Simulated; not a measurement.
# LaAlGe (I4_1md): response to moved atoms and strain

How does LaAlGe (I4_1md) push back when it is distorted? Each run changes the relaxed cell in one way.

Computed with an electronic-structure code (DFT PBE, scalar-relativistic, plane waves, PAW, unless a step's input says otherwise).

2 further runs of the same task are left out: 2 that didn't finish.

**1. The starting structure**

The structure is tetragonal, space group I4_1md (No. 109). The conventional cell has a = 4.374 Å, b = 4.374 Å, c = 14.852 Å, α = 90.00°, β = 90.00°, γ = 90.00°. Around La (site symmetry 2mm) lie 6 Al at 3.30 to 3.33 Å and 6 Ge at 3.30 to 3.33 Å. Al (site symmetry 2mm) is surrounded by 3 Ge at 2.48 to 2.51 Å. Around Ge (site symmetry 2mm) lie 3 Al at 2.48 to 2.51 Å.

Structure file:

```
CELL_PARAMETERS angstrom
-2.18704 2.18704 7.42608
2.18704 -2.18704 7.42608
2.18704 2.18704 -7.42608
ATOMIC_POSITIONS crystal
La 0.74940 0.74940 0.00000
La 0.49940 0.99940 0.50000
Al 0.33289 0.33289 0.00000
Al 0.08289 0.58289 0.50000
Ge 0.16602 0.16602 0.00000
Ge 0.91602 0.41602 0.50000
```

This cell comes from an earlier session at PBE: 23.680 Å³/atom at 0.00 GPa, on a 10×10×10 mesh.

The changes: atom 1 (La) moved 0.08 Å along x; atom 6 (Ge) moved 0.08 Å along z; strain e2 = -0.01, atoms carried along; strain e3 = +0.03, atoms carried along; all atoms moved at random (σ = 0.06 Å), cell strained at random (1 %); all atoms moved at random (σ = 0.1 Å), cell strained at random (1 %).

**2. Atom 1 (La) moved 0.08 Å along x**

The input, input.yaml:

```yaml
crystal:
  lattice:
    - [-2.1870405955, 2.1870405955, 7.4260830075]
    - [2.1870405955, -2.1870405955, 7.4260830075]
    - [2.1870405955, 2.1870405955, -7.4260830075]
  atoms:
    - { symbol: La, position: [0.7493965508, 0.7676861061, 0.0182895553] }
    - { symbol: La, position: [0.4993965508, -0.0006034492, 0.5] }
    - { symbol: Al, position: [0.3328860269, 0.3328860269, 0.0] }
    - { symbol: Al, position: [0.0828860269, 0.5828860269, 0.5] }
    - { symbol: Ge, position: [0.1660174223, 0.1660174223, 0.0] }
    - { symbol: Ge, position: [0.9160174223, 0.4160174223, 0.5] }
basis:
  ecutwfc: 420
  ecutrho_ratio: 4
kpoints:
  mp_grid: { grid: [10, 10, 10] }
hamiltonian:
  xc: pbe
scf:
  occupations: { method: gaussian, width: 0.05 }
output:
  forces: true
  stress: true
  eigenvalues: true
  write_density: true
  write_potential: true
  elf: true
  volumetric_format: npy
```

Launch:

```
$ dft run input.yaml --threads 4 --pin off --max-ram 8192MiB --backend cpu --events-out ev --progress --plain --runs-dir out
```

Output:

```text
Warning: RAYON_NUM_THREADS=4 ignored (pool sized by the plan → 4); use --threads N
basis.fft_grid_basis auto: the FFT boxes are laid along the combinations [[1, -1, 0], [0, 1, 0], [1, 0, 1]] of the cell's own vectors, 6.186, 8.044 and 4.374 Å long. The dense box has 45×54×30 points. Along the cell's own vectors, as sized, it would have 54×54×54, 2.16 times as many. Of the 2 symmetry operations that the crystal satisfies within crystal.symmetry.tolerance (time reversal apart; of a slab, those that keep its plane) the dense box along the cell's own vectors carries 2, and the one as laid loses 1 of those. basis.fft_grid_basis: typed keeps the cell's own vectors: state it where this run's energies or levels are differenced outside the engine with another run's, or held beside a run that keeps those vectors. Those combinations have planes normal to reciprocal vector 3, as the cell's own vectors have. Each planar average written beside output.write_density, output.write_potential has a row for each plane of the box: 30. The volumetric files lie along those combinations, not along the cell's own vectors: a cube or XSF file states them, and fields.json those of NumPy files.
Engine: dft, x86_64-unknown-linux-gnu
Pseudopotentials: kind: paw
Pseudopotential: La, paw, valence charge 11, recommended cutoff 420 eV (normal), La.paw
Pseudopotential: Al, paw, valence charge 3, recommended cutoff 420 eV (normal), Al.paw
Pseudopotential: Ge, paw, valence charge 14, recommended cutoff 420 eV (normal), Ge.paw
Functional definition: PBE
  parameter kappa = 0.804
  parameter beta = 0.06672455060314922
  exchange = pbe_x(kappa = kappa, mu = beta*pi^2/3)
  correlation = pbe_c(beta = beta)
Crystal: 6 atoms, lattice volume = 142.080 Å³
Basis set: ecut = 420 eV, 2809 PW (Γ), FFT grids on a1−a2, a2, a1+a3, exchange–correlation on 90×108×60 points (8 copies of the dense FFT grid, shifted against one another)
Bands: 34, of which v1, the nominal top of the filled ones, is band 28 counted from 1 (27 counted from 0)
Symmetry: 2 space group operations
Space group: Cm (ITA 8), of the structure as read, at distance tolerance 5.2e-5 Å
k-points: 282 of 1000 (time reversal used)
Non-local potential: La, projectors of the file, l = 0: 3, l = 1: 2, l = 2: 2, l = 3: 3
Non-local potential: Al, projectors of the file, l = 0: 2, l = 1: 2, l = 2: 1
Non-local potential: Ge, projectors of the file, l = 0: 2, l = 1: 2, l = 2: 3, l = 3: 1
PAW form: soft (Blöchl's): semilocal exchange-correlation on the pseudo side does not see the compensation charge
PAW one-centre angular grid: La, 590 points (default); XC on 64 Gauss nodes
PAW one-centre angular grid: Al, 110 points (default); XC on 64 Gauss nodes
PAW one-centre angular grid: Ge, 590 points (default); XC on 64 Gauss nodes
Initial density: superposition of atomic densities (neutral atoms: chi_scale 0, normalization atom), corrected by the library's trained network
Initial wavefunctions: pseudopotential atomic-orbital guess
Functional: x = pbe(κ = 0.804, μ = 0.2195149727645171), c = pbe(β = 0.06672455060314922)
SCF iter   1: F=—  HF=-22169.425168 eV  |F-HF|=—  |Δ(HF+E_count)|=         —  Δρ=2.39e-3  dr2=1.12e-2  ethr=1.77e-3  ⟨swp⟩=7.1  Hψ=42678  notcnv=0
preconditioner: auto → Kerker (q_TF=auto, 2.336 Å⁻¹)  [metal: Δε(μ)=0.006 eV  Ē_g=9.892 eV  σ=0.050 eV  W_gap=0.07  n_scr=32 (ndim 8)  ℏωp=17.6 eV  f_vac=0.000  D(μ)=1.13/eV (n_scr^D=2)]
SCF iter   2: F=—  HF=-22169.421071 eV  |F-HF|=—  |Δ(HF+E_count)|=   4.10e-3  Δρ=1.46e-3  dr2=4.51e-3  ethr=2.01e-5  ⟨swp⟩=2.2  Hψ=18542  notcnv=0  defer=234
SCF iter   3: F=—  HF=-22169.420342 eV  |F-HF|=—  |Δ(HF+E_count)|=   7.29e-4  Δρ=3.03e-4  dr2=2.16e-4  ethr=8.06e-6  ⟨swp⟩=2.5  Hψ=16002  notcnv=0  defer=234
SCF iter   4: F=—  HF=-22169.420307 eV  |F-HF|=—  |Δ(HF+E_count)|=   3.46e-5  Δρ=1.12e-4  dr2=1.84e-5  ethr=3.86e-7  ⟨swp⟩=2.0  Hψ=16843  notcnv=0  defer=234
SCF iter   5: F=—  HF=-22169.420326 eV  |F-HF|=—  |Δ(HF+E_count)|=   1.88e-5  Δρ=6.68e-5  dr2=6.29e-6  ethr=3.29e-8  ⟨swp⟩=2.1  Hψ=16599  notcnv=0  defer=245
SCF iter   6: F=—  HF=-22169.420322 eV  |F-HF|=—  |Δ(HF+E_count)|=   4.10e-6  Δρ=2.10e-5  dr2=8.29e-7  ethr=1.12e-8  ⟨swp⟩=2.1  Hψ=16019  notcnv=0  defer=245
SCF iter   7: F=-22169.420322 eV  HF=-22169.420322 eV  |F-HF|=3.27e-8  |Δ(HF+E_count)|=   2.19e-7  Δρ=5.00e-6  dr2=4.80e-8  ethr=1.79e-10  ⟨swp⟩=15.4  Hψ=83062  notcnv=0
SCF 1 converged in 7 iterations: F = -22169.420322 eV  dr2 = 4.80e-8
SCF converged after 7 iterations
Free energy (F): -22169.420322 eV
Harris-Foulkes:  -22169.420322 eV  (|F-HF|=3.27e-8)
Internal energy: -22169.418854 eV  (E = F + TS)
E sigma→0 (E₀):  -22169.419588 eV
Entropy (-TS):   -0.001468 eV (-0.245 meV/atom)
Fermi energy:    10.427982 eV
--- Per-component energies (eV) ---
  E_band       = -310.100969
  E_kinetic    = 653.224535
  E_local      = -5811.386123  (includes V_loc(G=0)·N_el)
  E_nonlocal   = 1047.915941
  E_hartree    = 2522.784724
  E_xc         = -510.305541
  E_vxc        = -483.767752  (∫ρ·V_xc dr)
  E_paw        = -15807.741877  (= ΣΔE_a)
  E_vpaw       = -761.651296  (= ΣTr[D̂ρ^β])
  E_aug_tail   = 0.000560  (compensation charges beyond the density's cutoff)
  E_ewald      = -4263.911072
  E_smearing   = -0.001468  (= −TS)
  E_closure    = -0.000000  (closes the sum)
  Σ components = -22169.420322   (vs F -22169.420322, Δ=0.00e0)
--- Forces (eV/Å), atoms counted from 1 ---
  atom   1  La    -0.43437129     0.00000000    -0.00687909
  atom   2  La     0.05527245     0.00000000     0.00624265
  atom   3  Al     0.13389796     0.00000000     0.00894250
  atom   4  Al    -0.00403602     0.00000000    -0.00045996
  atom   5  Ge     0.15427501     0.00000000    -0.01332517
  atom   6  Ge     0.09496967     0.00000000     0.00549946
  max |Σ_I F_I| component: 2.04e-5 eV/Å
--- Stress (GPa, compression-positive) ---
        0.052409       0.000000       0.223741
        0.000000       0.087225       0.000000
        0.223741       0.000000       0.052189
  P = ⅓ Tr σ = 0.0639 GPa (0.639 kbar)
--- Band table (eV; the first three rows and the last of 282) ---
  k-point 0: bands = ["-22.2596", "-22.2331", "-13.9392", "-13.9376", "-13.9335", "-13.9326", "-13.8890", "-13.8877", "-13.8867", "-13.8853", "-13.8820", "-13.8805", "-6.2359", "-5.9379", "-5.9375", "-5.9094", "-5.9086", "-5.8152", "0.0926", "1.7209", "4.2467", "8.1597", "8.1660", "8.4228", "8.7454", "9.0259", "9.0403", "9.9703", "10.5988", "10.8049", "11.5038", "11.8701", "11.8752", "11.9383"]
  k-point 1: bands = ["-22.2567", "-22.2316", "-13.9389", "-13.9375", "-13.9335", "-13.9326", "-13.8892", "-13.8879", "-13.8867", "-13.8852", "-13.8817", "-13.8802", "-6.2151", "-5.9704", "-5.9602", "-5.9419", "-5.9308", "-5.8127", "0.2592", "1.7419", "4.3535", "7.4770", "7.5514", "8.3833", "8.6933", "9.0399", "9.6129", "10.1541", "10.7769", "10.8729", "11.2679", "11.6039", "11.8641", "12.0045"]
  k-point 2: bands = ["-22.2490", "-22.2279", "-13.9383", "-13.9372", "-13.9335", "-13.9327", "-13.8897", "-13.8883", "-13.8867", "-13.8851", "-13.8810", "-13.8795", "-6.1628", "-6.0487", "-6.0138", "-6.0097", "-5.9830", "-5.8148", "0.6614", "1.7694", "4.5170", "6.7875", "6.8352", "7.7110", "8.5628", "9.0241", "10.0069", "10.5470", "10.6171", "10.9069", "11.0738", "11.2832", "12.0968", "12.1700"]
  k-point 281: bands = ["-22.2476", "-22.2451", "-13.9389", "-13.9379", "-13.9336", "-13.9326", "-13.8889", "-13.8877", "-13.8867", "-13.8852", "-13.8819", "-13.8806", "-6.0369", "-6.0362", "-5.9670", "-5.9656", "-5.8787", "-5.8785", "0.7519", "0.7533", "5.9689", "5.9722", "8.1880", "8.1923", "8.9171", "8.9626", "9.0436", "9.1063", "11.4685", "11.4722", "11.6867", "11.6920", "12.2167", "12.2322"]
```

Wall time 44 s (4 threads of AMD EPYC 7R43 (Zen 3), shared host); peak memory 1.2 GiB.

Result: volume 23.680 Å³/atom, pressure 0.06 GPa, metallic.

Forces on the atoms, as numbers:

```tsv
atom	x (eV/Å)	y (eV/Å)	z (eV/Å)
La1	-0.434	0.000	-0.007
La2	0.055	0.000	0.006
Al3	0.134	0.000	0.009
Ge5	0.154	0.000	-0.013
Ge6	0.095	0.000	0.005
```

The maps below are laid out on this run's own conventional cell (a, b, c = 15.483, 4.374, 4.374 Å).

Density in a lattice plane of the grid's cell (edges 15.48 and 4.37 Å, at 0.000 of the third edge), which holds La and Al and Ge.

Ten even steps from '0' (0.06 e/Å³) to '9' (49.30 e/Å³):
```
000000000000000000009000
002000000000000000000000
002000000000000000000000
000000000000000000000000
000000000000000000000000
000000000000000000000000
```
Columns run along the first of these edges and rows up along the second, over one cell in 24 and 6 even steps from the bottom left corner. Atoms in the plane (fractional): La at (0.25, 0.27), La at (0.50, 0.00), Al at (0.67, 0.67), Al at (0.92, 0.42), Ge at (0.83, 0.83), Ge at (0.08, 0.58).

ELF in the same plane.

Ten even steps from '0' (0.02) to '9' (0.84):
```
376541112039972745830263
840262000112114133843775
930442981254114448657603
866619185252111696225104
344149591117994365237974
124316611039094487653462
```
Columns run along the first of these edges and rows up along the second, over one cell in 24 and 6 even steps from the bottom left corner. Atoms in the plane (fractional): La at (0.25, 0.27), La at (0.50, 0.00), Al at (0.67, 0.67), Al at (0.92, 0.42), Ge at (0.83, 0.83), Ge at (0.08, 0.58).

Both are smooth fields of the valence electrons: close to the nuclei they are not physical.

Maxima of ELF outside the ion cores: 0.79 beside Al, off the lines to its neighbours, 1.1 Å from Al; 0.79 on the Al–Ge line, 1.0 Å from Al; 0.66 beside Ge, off the lines to its neighbours, 1.3 Å from Ge.

**3. Atom 6 (Ge) moved 0.08 Å along z**

Changes to input.yaml since step 2:

```diff
@@ -6,3 +6,3 @@
   atoms:
-    - { symbol: La, position: [0.7493965508, 0.7676861061, 0.0182895553] }
+    - { symbol: La, position: [0.7493965508, 0.7493965508, 0.0] }
     - { symbol: La, position: [0.4993965508, -0.0006034492, 0.5] }
@@ -11,3 +11,3 @@
     - { symbol: Ge, position: [0.1660174223, 0.1660174223, 0.0] }
-    - { symbol: Ge, position: [0.9160174223, 0.4160174223, 0.5] }
+    - { symbol: Ge, position: [0.921403842, 0.421403842, 0.5] }
 basis:
@@ -25,5 +25 @@
   eigenvalues: true
-  write_density: true
-  write_potential: true
-  elf: true
-  volumetric_format: npy
```

Launch:

```
$ dft run input.yaml --threads 4 --pin off --max-ram 8192MiB --backend cpu --events-out ev --progress --plain --runs-dir out
```

Output, cut to the lines that bear on the results:

```text
Warning: RAYON_NUM_THREADS=4 ignored (pool sized by the plan → 4); use --threads N
[...]
[... 5 set-up lines as earlier in the session ...]
[...]
Crystal: 6 atoms, lattice volume = 142.080 Å³
Basis set: ecut = 420 eV, 2809 PW (Γ), FFT grids on a1+a3, a2+a3, a3, exchange–correlation on 60×60×108 points (8 copies of the dense FFT grid, shifted against one another)
Bands: 34, of which v1, the nominal top of the filled ones, is band 28 counted from 1 (27 counted from 0)
Symmetry: 4 space group operations
Space group: Imm2 (ITA 44), of the structure as read, at distance tolerance 5.2e-5 Å
k-points: 171 of 1000 (time reversal used)
[...]
SCF iter   7: F=-22169.404557 eV  HF=-22169.404557 eV  |F-HF|=3.06e-8  |Δ(HF+E_count)|=   1.84e-7  Δρ=4.84e-6  dr2=4.65e-8  ethr=1.79e-10  ⟨swp⟩=11.5  Hψ=31776  notcnv=0
[...]
SCF converged after 7 iterations
Free energy (F): -22169.404557 eV
[...]
E sigma→0 (E₀):  -22169.404002 eV
Entropy (-TS):   -0.001111 eV (-0.185 meV/atom)
Fermi energy:    10.438420 eV
[...]
--- Forces (eV/Å), atoms counted from 1 ---
  atom   1  La     0.00000000     0.00000000     0.10489799
  atom   2  La     0.00000000     0.00000000     0.06964465
  atom   3  Al     0.00000000     0.00000000     0.16671555
  atom   4  Al     0.00000000     0.00000000     0.48350178
  atom   5  Ge     0.00000000     0.00000000     0.02849306
  atom   6  Ge     0.00000000     0.00000000    -0.85324749
[...]
--- Stress (GPa, compression-positive) ---
        0.041980       0.000000       0.000000
        0.000000      -0.578178       0.000000
        0.000000       0.000000       0.905648
  P = ⅓ Tr σ = 0.1232 GPa (1.232 kbar)
--- Band table (eV; the first three rows and the last of 171) ---
[...]
```

It took 19 s on 4 threads of AMD EPYC 7R43 (Zen 3), shared host; peak memory 0.91 GiB.

In short: volume 23.680 Å³/atom, pressure 0.12 GPa, no gap.

Forces on the atoms, as numbers:

```tsv
atom	x (eV/Å)	y (eV/Å)	z (eV/Å)
La1	0.000	0.000	0.105
La2	0.000	0.000	0.070
Al3	0.000	0.000	0.167
Al4	0.000	0.000	0.484
Ge5	0.000	0.000	0.028
Ge6	0.000	0.000	-0.853
```

**4. Strain e2 = -0.01, atoms carried along**

Changes to input.yaml since step 3:

```diff
@@ -2,5 +2,5 @@
   lattice:
-    - [-2.1870405955, 2.1870405955, 7.4260830075]
-    - [2.1870405955, -2.1870405955, 7.4260830075]
-    - [2.1870405955, 2.1870405955, -7.4260830075]
+    - [-2.1870405955, 2.1651701895, 7.4260830075]
+    - [2.1870405955, -2.1651701895, 7.4260830075]
+    - [2.1870405955, 2.1651701895, -7.4260830075]
   atoms:
@@ -11,3 +11,3 @@
     - { symbol: Ge, position: [0.1660174223, 0.1660174223, 0.0] }
-    - { symbol: Ge, position: [0.921403842, 0.421403842, 0.5] }
+    - { symbol: Ge, position: [0.9160174223, 0.4160174223, 0.5] }
 basis:
```

Launch:

```
$ dft run input.yaml --threads 4 --pin off --max-ram 8192MiB --backend cpu --events-out ev --progress --plain --runs-dir out
```

Output, cut to the lines that bear on the results:

```text
Warning: RAYON_NUM_THREADS=4 ignored (pool sized by the plan → 4); use --threads N
[...]
[... 5 set-up lines as earlier in the session ...]
[...]
Crystal: 6 atoms, lattice volume = 140.659 Å³
Basis set: ecut = 420 eV, 2761 PW (Γ), FFT grids on a1+a3, a2+a3, a3, exchange–correlation on 60×60×108 points (8 copies of the dense FFT grid, shifted against one another)
Bands: 34, of which v1, the nominal top of the filled ones, is band 28 counted from 1 (27 counted from 0)
[... 2 set-up lines as earlier in the session ...]
k-points: 171 of 1000 (time reversal used)
[...]
SCF iter   7: F=-22169.432572 eV  HF=-22169.432572 eV  |F-HF|=3.19e-9  |Δ(HF+E_count)|=   3.25e-8  Δρ=3.44e-6  dr2=2.29e-8  ethr=1.79e-10  ⟨swp⟩=12.7  Hψ=27640  notcnv=0
[...]
SCF converged after 7 iterations
Free energy (F): -22169.432572 eV
[...]
E sigma→0 (E₀):  -22169.431871 eV
Entropy (-TS):   -0.001402 eV (-0.234 meV/atom)
Fermi energy:    10.557863 eV
[...]
--- Forces (eV/Å), atoms counted from 1 ---
  atom   1  La     0.00000000    -0.00000000    -0.00124823
  atom   2  La    -0.00000000     0.00000000    -0.02178419
  atom   3  Al     0.00000000    -0.00000000    -0.06275295
  atom   4  Al    -0.00000000     0.00000000     0.01835221
  atom   5  Ge     0.00000000    -0.00000000    -0.00675061
  atom   6  Ge    -0.00000000     0.00000000     0.07420589
[...]
--- Stress (GPa, compression-positive) ---
        0.461948       0.000000       0.000000
        0.000000       1.171342       0.000000
        0.000000       0.000000       0.397737
  P = ⅓ Tr σ = 0.6770 GPa (6.770 kbar)
--- Band table (eV; the first three rows and the last of 171) ---
[...]
```

Wall time 18 s (4 threads of AMD EPYC 7R43 (Zen 3), shared host); peak memory 0.92 GiB.

Result: volume 23.443 Å³/atom, pressure 0.68 GPa, a metal on this mesh.

Forces on the atoms, as numbers:

```tsv
atom	x (eV/Å)	y (eV/Å)	z (eV/Å)
La2	0.000	0.000	-0.022
Al3	0.000	0.000	-0.063
Al4	0.000	0.000	0.018
Ge5	0.000	0.000	-0.007
Ge6	0.000	0.000	0.074
```

**5. Strain e3 = +0.03, atoms carried along**

Changes to input.yaml since step 4:

```diff
@@ -2,5 +2,5 @@
   lattice:
-    - [-2.1870405955, 2.1651701895, 7.4260830075]
-    - [2.1870405955, -2.1651701895, 7.4260830075]
-    - [2.1870405955, 2.1651701895, -7.4260830075]
+    - [-2.1870405955, 2.1870405955, 7.6488654977]
+    - [2.1870405955, -2.1870405955, 7.6488654977]
+    - [2.1870405955, 2.1870405955, -7.6488654977]
   atoms:
```

Launch:

```
$ dft run input.yaml --threads 4 --pin off --max-ram 8192MiB --backend cpu --events-out ev --progress --plain --runs-dir out
```

Output, cut to the lines that bear on the results:

```text
Warning: RAYON_NUM_THREADS=4 ignored (pool sized by the plan → 4); use --threads N
[...]
[... 5 set-up lines as earlier in the session ...]
[...]
Crystal: 6 atoms, lattice volume = 146.343 Å³
Basis set: ecut = 420 eV, 2905 PW (Γ), FFT grids on a1+a3, a2+a3, a3, exchange–correlation on 60×60×120 points (8 copies of the dense FFT grid, shifted against one another)
Bands: 34, of which v1, the nominal top of the filled ones, is band 28 counted from 1 (27 counted from 0)
Symmetry: 8 space group operations
Space group: I41md (ITA 109), of the structure as read, at distance tolerance 5.3e-5 Å
k-points: 102 of 1000 (time reversal used)
[...]
SCF iter   7: F=-22169.376503 eV  HF=-22169.376503 eV  |F-HF|=2.75e-8  |Δ(HF+E_count)|=   1.90e-7  Δρ=5.18e-6  dr2=5.42e-8  ethr=1.79e-10  ⟨swp⟩=12.3  Hψ=19512  notcnv=0
[...]
SCF converged after 7 iterations
Free energy (F): -22169.376503 eV
[...]
E sigma→0 (E₀):  -22169.375732 eV
Entropy (-TS):   -0.001542 eV (-0.257 meV/atom)
Fermi energy:    10.080520 eV
[...]
--- Forces (eV/Å), atoms counted from 1 ---
  atom   1  La    -0.00000000     0.00000000    -0.06842251
  atom   2  La    -0.00000000    -0.00000000    -0.06842251
  atom   3  Al    -0.00000000     0.00000000    -0.11577918
  atom   4  Al    -0.00000000    -0.00000000    -0.11577918
  atom   5  Ge     0.00000000     0.00000000     0.18422189
  atom   6  Ge     0.00000000    -0.00000000     0.18422189
[...]
--- Stress (GPa, compression-positive) ---
       -1.138467       0.000000      -0.000000
        0.000000      -1.138467      -0.000000
       -0.000000      -0.000000      -4.324725
  P = ⅓ Tr σ = -2.2006 GPa (-22.006 kbar)
--- Band table (eV; the first three rows and the last of 102) ---
[...]
```

Wall time 13 s (4 threads of AMD EPYC 7R43 (Zen 3), shared host); peak memory 0.75 GiB.

Result: volume 24.390 Å³/atom, pressure -2.20 GPa, no gap.

Forces on the atoms, as numbers:

```tsv
atom	x (eV/Å)	y (eV/Å)	z (eV/Å)
La1	0.000	0.000	-0.068
La2	0.000	0.000	-0.068
Al3	0.000	0.000	-0.116
Al4	0.000	0.000	-0.116
Ge5	0.000	0.000	0.184
Ge6	0.000	0.000	0.184
```

(Continued in part 2 of 2.)
